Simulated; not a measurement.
**Calculated with an electronic-structure code: AgSnF6, settings compared**

The input file (plane waves):

```yaml
crystal:
  lattice:
    - [5.19434, 0.0, 0.0]
    - [-2.524355, 4.595573, 0.0]
    - [0.068682, -2.740653, 4.907733]
  atoms:
    - { symbol: F, position: [0.2508, 0.8537, 0.7367] }
    - { symbol: F, position: [0.7492, 0.1463, 0.2633] }
    - { symbol: F, position: [0.5758, 0.4399, 0.7232] }
    - { symbol: F, position: [0.4242, 0.5601, 0.2768] }
    - { symbol: F, position: [0.8644, 0.1243, 0.7376] }
    - { symbol: F, position: [0.1356, 0.8757, 0.2624] }
    - { symbol: Ag, position: [0.0, 0.0, 0.0] }
    - { symbol: Sn, position: [0.5, 0.0, 0.5] }
kpoints:
  mp_grid: { grid: [4, 5, 4], shift: [0.5, 0.0, 0.0] }
magnetization:
  spin_polarized: false
scf:
  occupations: { method: fermi_dirac }
hamiltonian:
  pseudopotentials: { kind: paw }
  xc: pbe
basis:
  ecutwfc: 420
output:
  forces: true
  stress: true
  eigenvalues: true
  write_density: true
  write_potential: true
  elf: true
  volumetric_format: npy
```

Launch command:

```bash
dft run input.yaml --threads 1 --pin off --max-ram 2560MiB --backend cpu --events-out ev --progress --plain --runs-dir out
```

Origin of the cell: a database entry, scaled a little.

The smearing width isn't typed, so it takes its default of 0.1 eV.

Output of this run (shortened):

```
SCF iter   1: F=—  HF=-18463.491786 eV  Δρ=2.02e-3  dr2=3.67e-3  defer=27
SCF iter   2: F=—  HF=-18463.497354 eV  Δρ=1.31e-3  dr2=1.72e-3  defer=31
SCF iter   3: F=—  HF=-18463.497205 eV  Δρ=9.66e-4  dr2=1.17e-3  defer=31
SCF iter   4: F=—  HF=-18463.497072 eV  Δρ=7.53e-4  dr2=6.53e-4  defer=31
SCF iter   5: F=—  HF=-18463.496989 eV  Δρ=4.93e-4  dr2=2.12e-4  defer=31
SCF iter   6: F=—  HF=-18463.496962 eV  Δρ=1.75e-4  dr2=1.77e-5  defer=31
SCF iter   7: F=—  HF=-18463.496975 eV  Δρ=6.64e-5  dr2=2.97e-6  defer=31
SCF iter   8: F=—  HF=-18463.496976 eV  Δρ=2.71e-5  dr2=5.69e-7  defer=31
SCF iter   9: F=—  HF=-18463.496976 eV  Δρ=1.44e-5  dr2=1.90e-7  defer=31
SCF iter  10: F=-18463.496976 eV  HF=-18463.496976 eV  Δρ=6.46e-6  dr2=3.83e-8
SCF 1 converged in 10 iterations: F = -18463.496976 eV  dr2 = 3.83e-8
SCF converged after 10 iterations
Free energy (F): -18463.496976 eV
Harris-Foulkes:  -18463.496976 eV  (|F-HF|=2.32e-8)
Internal energy: -18463.362089 eV  (E = F + TS)
E sigma→0 (E₀):  -18463.429532 eV
Entropy (-TS):   -0.134887 eV (-16.861 meV/atom)
Fermi energy:    3.668919 eV
--- Per-component energies (eV) ---
  E_band       = -835.470752
  E_kinetic    = 1951.399797
  E_local      = -8387.214256  (includes V_loc(G=0)·N_el)
  E_nonlocal   = 496.207329
  E_hartree    = 3611.538099
  E_xc         = -1038.155666
  E_vxc        = -935.038194  (∫ρ·V_xc dr)
  E_paw        = -9255.715718  (= ΣΔE_a)
  E_vpaw       = -1183.913039  (= ΣTr[D̂ρ^β])
  E_aug_tail   = 0.012561  (compensation charges beyond the density's cutoff)
  E_ewald      = -5841.434234
  E_smearing   = -0.134887  (= −TS)
  Σ components = -18463.496976   (vs F -18463.496976, Δ=0.00e0)
--- Forces (eV/Å), atoms counted from 1 ---
  atom   1  F     -0.025319    -0.580221     0.182464
  atom   2  F      0.025319     0.580221    -0.182464
  atom   3  F     -0.379381     0.560221     0.398928
  atom   4  F      0.379381    -0.560221    -0.398928
  atom   5  F      0.464109     0.269047     0.233171
  atom   6  F     -0.464109    -0.269047    -0.233171
  atom   7  Ag     0.000000     0.000000     0.000000
  atom   8  Sn     0.000000     0.000000     0.000000
  max |Σ_I F_I| component: 0.00e0 eV/Å
--- Stress (GPa, compression-positive) ---
        8.392821      -0.388392      -0.198270
       -0.388398       8.070109      -0.250540
       -0.198265      -0.250527       8.421718
  P = ⅓ Tr σ = 8.2949 GPa (82.949 kbar)
```

The same input was run again with these changes:

1. `scf.occupations.method` fermi_dirac → methfessel_paxton; `scf.occupations.width` default → 0.2
2. `magnetization` { spin_polarized: false } → { spin_polarized: true } (starts: random); `kpoints.mp_grid.grid` [4, 5, 4] → [6, 8, 6]; typed moments: F1 -1, F2 0.5, F3 -2, F4 0.5, F5 1, F6 -1, Ag7 -0.5, Sn8 4
3. `kpoints.mp_grid.shift` [0.5, 0.0, 0.0] → [0.5, 0.5, 0.5]
4. `kpoints.mp_grid.grid` [4, 5, 4] → [1, 1, 1]; `scf.max_iter` default → 100

| run | end | SCF iterations | P (GPa) | max force component (eV/Å) | gap on mesh (eV) | moment (μB) | ΔE(σ→0) (meV/atom) |
| --- | --- | --- | --- | --- | --- | --- | --- |
| base | converged | 10 | 8.29 | 0.580 | – | – | 0 |
| 1 | converged | 11 | 8.21 | 0.583 | – | – | 1.88 |
| 2 | cut by time | 20 | – | – | – | – | – |
| 3 | converged | 10 | 8.29 | 0.579 | – | – | -0.17 |
| 4 | converged | 11 | 8.34 | 0.688 | – | – | 14.61 |

Energies are compared only where functional, datasets, charge and starting cell are the same.

Not properties of the system: run 4 (one k-point for a small cell).

Caveats of the base run: no moments, though an odd count or open d shells may carry them; the k mesh is coarse if the cell is a metal.

Run 1: wide smearing.

Time of the base run: 17 s of wall time on 1 CPU thread(s) of a shared host, from the program's own first density.
